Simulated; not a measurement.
**Cs3O: the relaxed cell by functional**

The starting cell is an entry of the Crystallography Open Database (1956):

```
Cs O
1.0
     8.78000    0.00000    0.00000
    -4.39000    7.60370    0.00000
     0.00000    0.00000    7.52000
Cs O
6 2
Direct
  0.25000 0.00000 0.25000
  0.25000 0.25000 0.75000
  0.00000 0.25000 0.25000
  0.75000 0.00000 0.75000
  0.75000 0.75000 0.25000
  0.00000 0.75000 0.75000
  0.00000 0.00000 0.00000
  0.00000 0.00000 0.50000
```

Atoms and cell were relaxed at zero pressure with plane-wave PAW DFT (one set of PAW datasets, made under PBE, for all functionals; 420 eV; 4×4×4 Γ-centred mesh, fermi-dirac occupations of width 0.100 eV; no spin polarisation, no spin-orbit coupling, no dispersion correction), keeping the symmetry (P6_3/mcm, No. 193).

**Question.** Which functional gives the smallest cell, and how wide is the spread?

**Answer.** The relaxed conventional cells:

| functional | a (Å) | c (Å) | volume (Å³/atom) | formation energy (eV/atom) |
| --- | --- | --- | --- | --- |
| LDA | 8.372 | 7.147 | 54.22 | -0.991 |
| PBEsol | 8.731 | 7.321 | 60.41 | -0.847 |
| PBE | 8.908 | 7.501 | 64.43 | -0.784 |
| the entry | 8.780 | 7.520 | 62.75 | – |

LDA gives the smallest volume and PBE the largest, 18.8 % more, the usual order, since LDA overbinds and PBE's gradient terms loosen the lattice. Against the entry's volume: LDA -13.6 %, PBEsol -3.7 %, PBE +2.7 %. No verdict is drawn from this: the entry is old or was flagged in a check, so the entry may be off as well as the functionals. The formation energies span 0.21 eV an atom, lowest under LDA.

Caveats: each relaxation keeps the start's symmetry, so a distorted cell may lie lower; computed cells are at 0 K with fixed nuclei, while the entry holds thermal expansion, often some tenths of a per cent in volume and more in soft crystals; formation energies are at zero smearing against the elements' usual phases under the same functional, gases as free molecules, uncorrected.

Time and hardware: 4 timed runs behind this (inputs of 8 atoms) needed 72 to 83 s of wall time each, on 2 threads of Arm Neoverse V1. Launch command: `dft run input.yaml --threads 2 --pin off --max-ram 5632MiB --backend cpu --events-out ev --progress --plain --runs-dir out`. The hosts were shared, so the times are rough. The program was a development build.
